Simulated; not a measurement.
The system is EuGe3Pt.

```
CELL_PARAMETERS angstrom
-2.23165 2.23165 5.03125
2.23165 -2.23165 5.03125
2.23165 2.23165 -5.03125
ATOMIC_POSITIONS crystal
Pt 0.64751 0.64751 0.00000
Eu 0.00000 0.00000 0.00000
Ge 0.25688 0.75688 0.50000
Ge 0.75688 0.25688 0.50000
Ge 0.40450 0.40450 0.00000
```

| Item | Value |
| --- | --- |
| Program | unnamed code |
| Task | relaxation of cell and atoms |
| Functional | PBE |
| Potentials or basis | built-in PAW |
| Cutoff | 420 eV (not typed: the program's choice for these potentials) |
| k mesh | 8 × 8 × 8 |
| Occupations | fermi-dirac, width 0.05 eV |
| Spin | collinear spin, ferromagnetic start |
| Starting moments | [0.0, 7.0, 0.0, 0.0, 0.0] μB |

At the start: volume 20.05 Å³/atom.

Problem. Where does the relaxation end?

Solution. It ends after 4 steps and the volume is 20.60 Å³/atom (+2.8 %); space group I4mm (No. 107, to 0.05 Å); moment 6.78 μB per cell.

The path:
```
step  energy change (eV)  largest force (eV/Å)  volume (Å³)
   1              0.0000                0.1642       100.23
   2             -0.0208                0.0618       103.68
   3             -0.0232                0.0071       102.99
   4             -0.0242                0.0070       102.99
```

Final structure:
```cif
data_structure
_symmetry_space_group_name_H-M 'P 1'
_symmetry_Int_Tables_number 1
_cell_length_a 5.9760
_cell_length_b 5.9760
_cell_length_c 5.9760
_cell_angle_alpha 135.606
_cell_angle_beta 135.606
_cell_angle_gamma 64.590
_cell_volume 102.99
loop_
_atom_site_label
_atom_site_type_symbol
_atom_site_fract_x
_atom_site_fract_y
_atom_site_fract_z
_atom_site_occupancy
Pt1 Pt 0.64799 0.64799 0.00000 1
Eu1 Eu 0.99800 0.99800 0.00000 1
Ge1 Ge 0.25766 0.75766 0.50000 1
Ge2 Ge 0.75766 0.25766 0.50000 1
Ge3 Ge 0.40445 0.40445 0.00000 1
```

Caveat: the plane-wave basis is chosen anew once the cell has moved, so the energies of steps on either side of that aren't comparable; without U or exact exchange the f levels are misplaced, which can close gaps and shift moments and volumes.

The PBE cell relaxation behind this (5 atoms in its input) needed 3.4 min of wall time on 2 threads of Arm Neoverse V2, with a peak memory of 0.75 GiB. The command was `dft run input.yaml --threads 2 --pin off --max-ram 5632MiB --backend cpu --events-out ev --progress --plain --runs-dir out`. The host was shared with other jobs. The program was a development build.
